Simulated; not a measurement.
A crystal relaxed with r2SCAN in a plane-wave code has space group R3m:H (No. 160) and a = 4.565 Å, c = 44.682 Å.

```json
{"atom": "Xx", "site": "3a", "x": "0.0000", "y": "0.0000", "z": "0.0037"}
{"atom": "Xx", "site": "3a", "x": "0.6667", "y": "0.3333", "z": "0.0796"}
{"atom": "Xx", "site": "3a", "x": "0.3333", "y": "0.6667", "z": "0.1655"}
{"atom": "Xx", "site": "3a", "x": "0.0000", "y": "0.0000", "z": "0.2513"}
{"atom": "Te", "site": "3a", "x": "0.6667", "y": "0.3333", "z": "0.1432"}
{"atom": "Te", "site": "3a", "x": "0.3333", "y": "0.6667", "z": "0.2289"}
{"atom": "Te", "site": "3a", "x": "0.0000", "y": "0.0000", "z": "0.3147"}
{"atom": "Se", "site": "3a", "x": "0.0000", "y": "0.0000", "z": "0.0632"}
```

r2SCAN gives a direct gap of 0.79 eV at Γ. With HSE06 the gap is 1.17 eV and direct, at Γ. PBE gives a direct gap of 0.35 eV at Γ. Meshes: r2SCAN 6×6×6, HSE06 4×4×4, PBE 6×6×6.

**Question.** Which element is Xx?
A. Cd
B. Hg
C. Mg
D. Zn

**Answer.** A. Xx is Cd: Cd4Te3Se (R3m) from a database structure. Around Cd lie 1 Se at 2.66 Å and 3 Te at 2.82 Å; around Cd lie 3 Se at 2.74 Å and 1 Te at 2.84 Å; around Cd lie 4 Te at 2.82–2.83 Å; around Te lie 4 Cd at 2.82–2.84 Å; around Te lie 4 Cd at 2.82–2.83 Å; around Se lie 4 Cd at 2.66–2.74 Å.

The values are computed, spin-unpolarised, and not measurements.

No spin-orbit coupling is included; it can move band edges with weight on the heavy atoms by tenths of an eV.

Run times: 6 timed runs behind this (inputs of 8 atoms) took 37 s to 8.4 min of wall time each (median 1.8 min), on 4 threads of Arm Neoverse V2. Among them: PBE band structure, 37 s; r2SCAN single point, 41 s; PBE relaxation, 76 s; r2SCAN relaxation, 2.3 min; HSE06 single point, 8.4 min. This isn't a like-for-like benchmark. The hosts were shared, so the times are rough. The program was a development build.
